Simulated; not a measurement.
BeF2 with Br replacing F: gradients before and after relaxing the atoms

Start: a supercell of BeF2 (space group I-43m) built from a COD entry, with all atoms left at the host's positions.

Space group Cm (No. 8); a = 12.0629, b = 12.0629, c = 8.5297 Å.

```
site  Wyckoff  site symmetry       x       y       z
 Be1       4b              1  0.3750  0.1250  0.0000
 Be2       4b              1  0.3750  0.6250  0.5000
 Be3       4b              1  0.1250  0.1250  0.5000
 Be4       4b              1  0.6250  0.1250  0.0000
 Be9       4b              1  0.2500  0.7500  0.2500
Be10       4b              1  0.2500  0.2500  0.7500
  Br       2a              m  0.1454  0.0000  0.5329
 F14       2a              m  0.6454  0.0000  0.0329
 F15       4b              1  0.5000  0.3546  0.4671
 F16       4b              1  0.5000  0.8546  0.9671
 F17       2a              m  0.3546  0.0000  0.0329
 F18       2a              m  0.8546  0.0000  0.5329
 F21       4b              1  0.3392  0.8062  0.1454
 F22       4b              1  0.3392  0.3062  0.6454
 F23       4b              1  0.3062  0.8392  0.8546
 F24       4b              1  0.8062  0.8392  0.3546
 F25       4b              1  0.1938  0.1608  0.3546
 F26       4b              1  0.6938  0.1608  0.8546
 F27       4b              1  0.6608  0.1938  0.1454
 F28       4b              1  0.6608  0.6938  0.6454
```

One atom of each set is listed; the run and its k-mesh use a cell of 36 atoms with edges of 8.53, 8.53, 8.53 Å.

All values are calculated (DFT, PBE, plane waves and PAW, scalar-relativistic, 420 eV cutoff, Γ-centred 2×2×2 k-points, Fermi–Dirac smearing 0.01 eV), not measured.

The largest force at the start is 17 eV/Å. Relaxing the ions at fixed cell moves them by 1.090 Å at most (atom 13, Br) and 0.430 Å rms.

```json
{"site": "Be3", "moved (Å)": "0.400", "first shell before": "1 Br at 1.55 Å, 3 F at 1.55 Å", "first shell after": "3 F at 1.55 Å, 1 Br at 2.23 Å", "V_zz before (10²¹ V/m²)": "-0.10", "η before": "0.72"}
{"site": "Br", "moved (Å)": "1.090", "first shell before": "2 Be at 1.55 Å, angle 152°", "first shell after": "2 Be at 2.23 Å, angle 114°", "V_zz before (10²¹ V/m²)": "-9.41", "η before": "0.19"}
{"site": "F15", "moved (Å)": "0.423", "first shell before": "2 Be at 1.55 Å, angle 152°", "first shell after": "2 Be at 1.55–1.56 Å, angle 139°", "V_zz before (10²¹ V/m²)": "11.48", "η before": "0.12"}
{"site": "F16", "moved (Å)": "0.040", "first shell before": "2 Be at 1.55 Å, angle 152°", "first shell after": "2 Be at 1.56–1.57 Å, angle 151°", "V_zz before (10²¹ V/m²)": "11.12", "η before": "0.10"}
{"site": "F17", "moved (Å)": "0.620", "first shell before": "2 Be at 1.55 Å, angle 152°", "first shell after": "2 Be at 1.56 Å, angle 157°", "V_zz before (10²¹ V/m²)": "11.10", "η before": "0.10"}
{"site": "F22", "moved (Å)": "0.607", "first shell before": "2 Be at 1.55 Å, angle 152°", "first shell after": "2 Be at 1.56 Å, angle 146°", "V_zz before (10²¹ V/m²)": "11.11", "η before": "0.10"}
{"site": "F23", "moved (Å)": "0.409", "first shell before": "2 Be at 1.55 Å, angle 152°", "first shell after": "2 Be at 1.57 Å, angle 156°", "V_zz before (10²¹ V/m²)": "11.10", "η before": "0.11"}
{"site": "F25", "moved (Å)": "0.178", "first shell before": "2 Be at 1.55 Å, angle 152°", "first shell after": "2 Be at 1.55–1.57 Å, angle 137°", "V_zz before (10²¹ V/m²)": "11.02", "η before": "0.08"}
{"site": "F26", "moved (Å)": "0.371", "first shell before": "2 Be at 1.55 Å, angle 152°", "first shell after": "2 Be at 1.56–1.57 Å, angle 149°", "V_zz before (10²¹ V/m²)": "11.11", "η before": "0.11"}
{"site": "F28", "moved (Å)": "0.628", "first shell before": "2 Be at 1.55 Å, angle 152°", "first shell after": "2 Be at 1.55–1.57 Å, angle 148°", "V_zz before (10²¹ V/m²)": "11.37", "η before": "0.20"}
```

(1) How do the gradients change?

Answers

(1) 

| site | V_zz after | η after | change of V_zz |
| --- | --- | --- | --- |
| Be3 | 0.20 | 0.12 | +0.30 |
| Br | -19.78 | 0.92 | – |
| F15 | 10.15 | 0.33 | -1.33 |
| F16 | 11.25 | 0.12 | +0.13 |
| F17 | 11.81 | 0.07 | +0.71 |
| F22 | 10.89 | 0.17 | -0.22 |
| F23 | 11.70 | 0.07 | +0.60 |
| F25 | 10.46 | 0.27 | -0.56 |
| F26 | 11.13 | 0.13 | +0.02 |
| F28 | 10.93 | 0.16 | -0.44 |

The largest change of V_zz along a kept axis is on F15, from 11.48 to 10.15. The whole tensor moves most on Br, by 28.35 along its most changed direction. In per cent, |V_zz| changes by -12 to +6 on F (all sites that start above 0.5, bar those whose gradient vanishes or changes sign or whose main axis turns by over 40°). Where |V_zz| stays above 0.1 and the axes keep their order, η moves most on Be3, from 0.72 to 0.12. On F15, F22 V_xx and V_yy change places (or their axes turn by over 50°), so the two values of η hide a larger change. V_zz changes sign on Be3 (axis turned by 37°). On Br the largest principal value lies along another axis in the second run, so the two V_zz can't be compared directly. The table leaves out 10 of the 20 sites, with |V_zz| up to 11.70; their tensors move by 2.16 at most along any direction. The statements above cover all sites. The host's own positions weren't relaxed first, so part of the change far from the defect can be the host's relaxation.

The defect repeats with the cell of 36 atoms, so it feels its images: sites between two images don't show the values beside a lone defect, and zeros or small values of η there can come from the images' arrangement. Be and F carry a gradient in the pure host already, so the values there aren't the defect's effect alone.
Before: The cell keeps the host's lattice, where the PBE pressure is 7 GPa. The neighbours have not yet relaxed around the defect (largest force 17 eV/Å), so the values at and beside it are those of a strained start, not of the defect in a real crystal.
After: The relaxation keeps the site symmetry m of the start, so the impurity can move only within its mirror plane; a start off the site could end lower.

Of two timed runs behind this (inputs of 36 atoms), the shorter took 60 s of wall time and the longer 5.5 min, on one thread of Arm Neoverse V1. Launch command: `dft run input.yaml --threads 1 --pin off --max-ram 3072MiB --backend cpu --events-out ev --progress --plain --runs-dir out`. The machines were shared with other jobs. The program was a development build.
